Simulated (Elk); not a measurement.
# Bands of Ge

```
Ge
1.0
    -2.57449    2.57449    1.39741
     2.57449   -2.57449    1.39741
     2.57449    2.57449   -1.39741
Ge
2
Direct
  0.25000 0.75000 0.50000
  0.50000 0.50000 0.00000
```

Atoms are numbered in the order listed.

The conventional cell has a = 5.149 Å, b = 5.149 Å, c = 2.795 Å, α = 90.00°, β = 90.00°, γ = 90.00°. Ge (atom 1) is surrounded by 6 Ge at 2.67 to 2.79 Å.

Structure from Materials Project entry mp-78 (possibly hypothetical), not relaxed further.

Computed with DFT, PBE, all-electron APW+lo, Dirac cores, scalar-relativistic bands in Elk 11.2.3 with local patches.

Settings: a Γ-centred 12×12×12 k mesh, Fermi–Dirac smearing of 0.0544 eV, R·Kmax = 8 on the mean sphere radius, lmax = 10, no spin polarisation; no run of a second program bears this one out, and levels, gaps and moments can depend on Elk's basis and start.

Points in fractions of the reciprocal vectors of this cell: Γ (0, 0, 0), X (0, 0, 0.5), M (-0.5, 0.5, 0.5), Z (0.324, 0.324, -0.324), Z0 (-0.324, 0.676, 0.324), P (0.25, 0.25, 0.25). The path joins them by straight lines in the order Γ–X–M–Γ–Z–Z0–M–X–P; legs that retrace an earlier one aren't tabulated. Energies are in eV from the Fermi level.

**Question.** Is there a gap?

**Answer.** none: bands cross the Fermi level, a metal.

**Question.** List the levels between -5 and 5 eV at the symmetry points.

**Answer.** 
Γ: -4.07, -2.34 (×2), 3.28
X: 0.61 (×2), 1.92 (×2)
M: none in this range
Z: -3.81, -3.61 (×2), 3.81
Z0: -3.81, -3.61 (×2), 3.81
P: -4.34 (×2), 4.24 (×2), 4.91 (×2)

A run of the Elk calculation behind this (2 atoms in its input) took 2.5 min (wall time) on one thread of Arm Neoverse N1. Command: `OMP_NUM_THREADS=1 elk`. The host was shared with other jobs.
